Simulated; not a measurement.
What does the program print for the nuclei with this input?

The cell is a Materials Project structure (computed, not necessarily an observed phase), atoms as given.

```yaml
crystal:
  lattice:
    - [6.71352662, 0.0, 0.0]
    - [0.0, 4.05260891, 0.0]
    - [0.0, 0.0, 7.97851119]
  atoms:
    - { symbol: Ba, position: [0.24916096, 0.75, 0.11679059] }
    - { symbol: Ba, position: [0.25083904, 0.25, 0.61679059] }
    - { symbol: Ba, position: [0.75083904, 0.25, 0.88320941] }
    - { symbol: Ba, position: [0.74916096, 0.75, 0.38320941] }
    - { symbol: F, position: [0.03040826, 0.25, 0.32958607] }
    - { symbol: F, position: [0.64232027, 0.25, 0.5693078] }
    - { symbol: F, position: [0.96959174, 0.75, 0.67041393] }
    - { symbol: F, position: [0.35767973, 0.75, 0.4306922] }
    - { symbol: F, position: [0.46959174, 0.75, 0.82958607] }
    - { symbol: F, position: [0.85767973, 0.75, 0.0693078] }
    - { symbol: F, position: [0.14232027, 0.25, 0.9306922] }
    - { symbol: F, position: [0.53040826, 0.25, 0.17041393] }
kpoints:
  mp_grid: { grid: [3, 5, 3] }
scf:
  occupations: { method: fermi_dirac, width: 0.02 }
hamiltonian:
  xc: pbe
  pseudopotentials: { kind: paw }
output:
  forces: true
  stress: true
  populations: true
  efg: { quadrupole_moments_barn: { Ba: 0.236 }, contact_densities: true }
  write_density: true
  write_potential: true
  elf: true
  volumetric_format: npy
```

```sh
dft run input.yaml --threads 1 --pin off --max-ram 2560MiB --backend cpu --events-out ev --progress --plain --runs-dir out
```

Of the output, the block on the nuclei alone is shown; the set-up, the SCF iterations, energies, forces and stress are cut. One atom of each set with nearly equal values is shown.

```
--- PAW observables at the nuclei: V_zz in 10²¹ V/m², potentials from the cell's mean, atoms counted from 1 ---
  atom   1  Ba V_zz =    -7.309664   η = 0.7681   by run symmetry: allowed   C_q = -41.7123 MHz
            electrostatic potential = -9623.378894 V   contact ρ = 2065454.809510 e/Å³
  atom   5  F  V_zz =    -1.080996   η = 0.1279   by run symmetry: allowed
            electrostatic potential = -740.902849 V   contact ρ = 3127.290167 e/Å³
  atom   6  F  V_zz =    +1.093784   η = 0.3384   by run symmetry: allowed
            electrostatic potential = -740.660391 V   contact ρ = 3127.224206 e/Å³
```

The run took 17 s of wall time (17 s of CPU time) and 0.54 GiB at its peak, on 1 thread of Arm Neoverse V2 (aarch64; 8 cores open to the job, memory cap 2.5 GiB, no GPU), a shared host with a load of 0.6 a core.

Without spin–orbit coupling (the program notes it for Ba) the gradients can shift by some per cent, and by up to a factor of two, as the program warns.
